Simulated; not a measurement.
A plane-wave DFT run (scalar-relativistic PAW potentials unless the input names others): input and command.

```yaml
crystal:
  lattice:
    - [5.7317611754, -5.7317611754, -5.7317611754]
    - [-5.7317611754, -5.7317611754, 5.7317611754]
    - [-5.7317611754, 5.7317611754, -5.7317611754]
  atoms:
    - { symbol: Zn, position: [0.2504623042, 0.2496317553, 0.5041459725], spin: 2.0 }
    - { symbol: Zn, position: [0.2505163656, 0.5037339325, 0.2502712297] }
    - { symbol: Zn, position: [0.2495467483, 0.7491822787, 0.0036233791] }
    - { symbol: Zn, position: [0.0040371403, 0.2489814312, 0.7497483789] }
    - { symbol: Zn, position: [0.249709332, 0.0032338156, 0.749764273] }
    - { symbol: Zn, position: [-0.0044014332, 0.4952664244, 0.4956564003] }
    - { symbol: Zn, position: [0.003997295, 0.7493184248, 0.2493338801] }
    - { symbol: Zn, position: [0.7500335655, 0.2487221473, 0.0036547311] }
    - { symbol: Zn, position: [1.0263693503, 1.0255739684, 1.0257325703], spin: 0.091 }
    - { symbol: Zn, position: [0.7500384151, 0.4729898968, 0.7499477741], spin: 0.091 }
    - { symbol: Zn, position: [0.749799889, 0.7488343318, 0.4730953697], spin: 0.091 }
    - { symbol: Zn, position: [0.5043274254, 0.2496480903, 0.2501200573] }
    - { symbol: Zn, position: [0.7500448501, 0.0032799913, 0.2492151987] }
    - { symbol: Zn, position: [0.4960067092, 0.4952085726, -0.0048220403] }
    - { symbol: Zn, position: [0.4738128529, 0.7493816042, 0.749759346], spin: 0.091 }
    - { symbol: Zn, position: [0.4960856469, -0.0052758105, 0.4956191588] }
    - { symbol: Se, position: [4.06856e-05, 0.2492682569, 0.4996902968] }
    - { symbol: Se, position: [-1.11137e-05, 0.4992553082, 0.2496633034] }
    - { symbol: Se, position: [0.0001611439, 0.7493327771, -0.0001683665], spin: 0.091 }
    - { symbol: Se, position: [0.7500178988, 0.2316263924, 0.7496833005] }
    - { symbol: Se, position: [8.64468e-05, -0.0006686497, 0.7494488446], spin: 0.091 }
    - { symbol: Se, position: [0.7499737425, 0.4990048898, 0.4996579505], spin: 0.091 }
    - { symbol: Se, position: [0.7499734473, 0.7492206408, 0.232014526] }
    - { symbol: Se, position: [0.5000665834, 0.2492658068, -0.0002711729] }
    - { symbol: Se, position: [0.7501422277, -0.0006985733, -0.0002612548], spin: 0.091 }
    - { symbol: Se, position: [0.4999339862, 0.4992220848, 0.7496626495], spin: 0.091 }
    - { symbol: Se, position: [0.5000044784, 0.7491992152, 0.4996775087], spin: 0.091 }
    - { symbol: Se, position: [0.2675264448, 0.2667810995, 0.2672446126] }
    - { symbol: Se, position: [0.4999989391, -0.0008083511, 0.2496153433] }
    - { symbol: Se, position: [0.2500599168, 0.4992564279, -0.0002320445] }
    - { symbol: Se, position: [0.2324580756, 0.7492341731, 0.7496833095] }
    - { symbol: Se, position: [0.2501216298, -0.0007504795, 0.4997441658] }
    - { symbol: Na, position: [0.7500362553, 0.7491977391, 0.7496228537], spin: 0.091 }
  host:
    lattice:
      - [0.0, 2.8658805877, 2.8658805877]
      - [2.8658805877, 0.0, 2.8658805877]
      - [2.8658805877, 2.8658805877, 0.0]
    atoms:
      - { symbol: Zn, position: [0.0, 0.0, 0.0] }
      - { symbol: Se, position: [0.75, 0.75, 0.75] }
basis:
  ecutwfc: 420
  xc_grid: 2
kpoints:
  mp_grid: { grid: [2, 2, 2], shift: [0.5, 0.5, 0.5] }
hamiltonian:
  xc: pbe
scf:
  occupations: { method: gaussian, width: 0.01 }
  max_iter: 80
output:
  forces: true
  eigenvalues: true
```

```bash
dft run input.yaml --threads 4 --pin off --max-ram 10240MiB --backend cpu --events-out ev --progress --plain --runs-dir out
```

Problem. What is wrong with this input?

Solution. The program refuses it, because of a moment without spin polarisation (magnetization: {"spin_polarized": true} → not typed; crystal.atoms[0].spin: not typed → 2.0). With the sound run's settings it is accepted.

Abridged log:
```
Error: inconsistent input (magnetization.spin_polarized): false but per-atom `spin:`, `per_species`, `initial_magnetization`, `magnetic_field`, or `spin_locking` is set
```